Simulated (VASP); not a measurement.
Crystal: HfPt.

```xyz
2
Lattice="3.2300 0.0000 0.0000 0.0000 3.2300 0.0000 0.0000 0.0000 3.2300" Properties=species:S:1:pos:R:3 pbc="T T T"
Hf    0.0000    0.0000    0.0000
Pt    1.6150    1.6150    1.6150
```

```yaml
Program: VASP 6.6.1
Task: relaxation of cell and atoms
Functional: PBE
Potentials_or_basis: VASP PAW PBE potentials, release 64 (Hf_pv, Pt)
Cutoff: 600 eV
k_mesh: 6 × 6 × 6
Occupations: gaussian, width 0.1 eV
Spin: no spin polarisation
```

At the start: pressure 18.9 GPa; volume 16.85 Å³/atom.

Task: Where does the relaxation end?

Result: Over 4 steps the energy falls by 87.2 meV/atom and the volume is 18.45 Å³/atom (+9.5 %); space group Pm-3m (No. 221, to 0.05 Å).

Step by step:
| step | energy change (eV) | largest force (eV/Å) | pressure (GPa) | volume (Å³) |
| --- | --- | --- | --- | --- |
| 1 | 0.0000 | 0.0000 | 18.87 | 33.70 |
| 2 | 0.4249 | 0.0000 | -21.71 | 44.33 |
| 3 | -0.1740 | 0.0000 | -0.84 | 37.06 |
| 4 | -0.1744 | 0.0000 | -0.05 | 36.90 |

Final structure:
```xyz
2
Lattice="3.3291 0.0000 0.0000 0.0000 3.3291 0.0000 0.0000 0.0000 3.3291" Properties=species:S:1:pos:R:3 pbc="T T T"
Hf    0.0000    0.0000    0.0000
Pt    1.6646    1.6646    1.6646
```

Time and hardware: the PBE cell relaxation behind this (2 atoms in its input) took 55 s of wall time on one MPI rank of AMD EPYC 7R43 (Zen 3). Command: `mpirun -np 1 vasp_std > vasp.out`. The host was shared with other jobs.
